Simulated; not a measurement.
A plane-wave DFT run (scalar-relativistic PAW potentials unless the input names others): input and command.

```yaml
crystal:
  lattice:
    - [5.4703454814, 0.0, 0.0]
    - [-2.7351727407, 6.1160321784, 0.0]
    - [0.0, 0.0, 27.2320643569]
  atoms:
    - { symbol: P, position: [0.0435398885, 0.8288926774, 0.2834107404] }
    - { symbol: Al, position: [0.8188625857, 0.465244374, 0.3134362521] }
    - { symbol: P, position: [0.8401223616, 0.0567551018, 0.3157373314] }
    - { symbol: Al, position: [0.3893537473, 0.8196831784, 0.3400971441] }
    - { symbol: P, position: [0.4785396722, 0.4966010343, 0.3628077699] }
    - { symbol: Al, position: [0.0966005223, 0.1826009262, 0.3881324412] }
    - { symbol: P, position: [0.2119788972, 0.8972166635, 0.4134283348] }
    - { symbol: Al, position: [0.7952151436, 0.6020758544, 0.43064158] }
    - { symbol: P, position: [0.8928583095, 0.2977485271, 0.4529208848] }
    - { symbol: Al, position: [0.5026670543, 7.83698e-05, 0.4809090791] }
    - { symbol: P, position: [0.6071507632, 0.6998633822, 0.4999992283] }
    - { symbol: Al, position: [0.2024407121, 0.3997088969, 0.5191475641] }
    - { symbol: P, position: [0.2950360458, 0.1021032529, 0.5470874088] }
    - { symbol: Al, position: [0.8931504823, 0.7976714182, 0.5693802833] }
    - { symbol: P, position: [0.014894133, 0.5026441466, 0.5866145771] }
    - { symbol: Al, position: [0.6138887641, 0.2173393575, 0.6119261338] }
    - { symbol: P, position: [0.6814229597, 0.9031425177, 0.6370738646] }
    - { symbol: Al, position: [0.2700985827, 0.5806422106, 0.6599198665] }
    - { symbol: P, position: [0.4842876642, 0.343877775, 0.6843098656] }
    - { symbol: Al, position: [0.0533833356, -0.0653242344, 0.6864940265] }
    - { symbol: P, position: [-0.085491625, 0.5714345701, 0.7165256235] }
basis:
  ecutwfc: 420
kpoints:
  mp_grid: { grid: [6, 5, 1] }
hamiltonian:
  xc: pbesol
scf:
  occupations: { method: gaussian, width: 0.05 }
  max_iter: 75
output:
  forces: true
  eigenvalues: true
efield:
  axis: 3
  dipole_correction: true
  ramp_width: 0.04
accuracy: [1, 2]
```

```bash
dft run input.yaml --threads 2 --pin off --max-ram 5120MiB --backend cpu --events-out ev --progress --plain --runs-dir out
```

Task: Will this input run?

Result: The program refuses it, because of a value of the wrong type (accuracy: not typed → [1, 2]). Without that key it is accepted.

Abridged log:
```
Error: YAML parse error: error: line 44 column 11: expected string scalar
  --> <input>:44:11
   |
42 |   dipole_correction: true
43 |   ramp_width: 0.04
44 | accuracy: [1, 2]
   |           ^ expected string scalar
```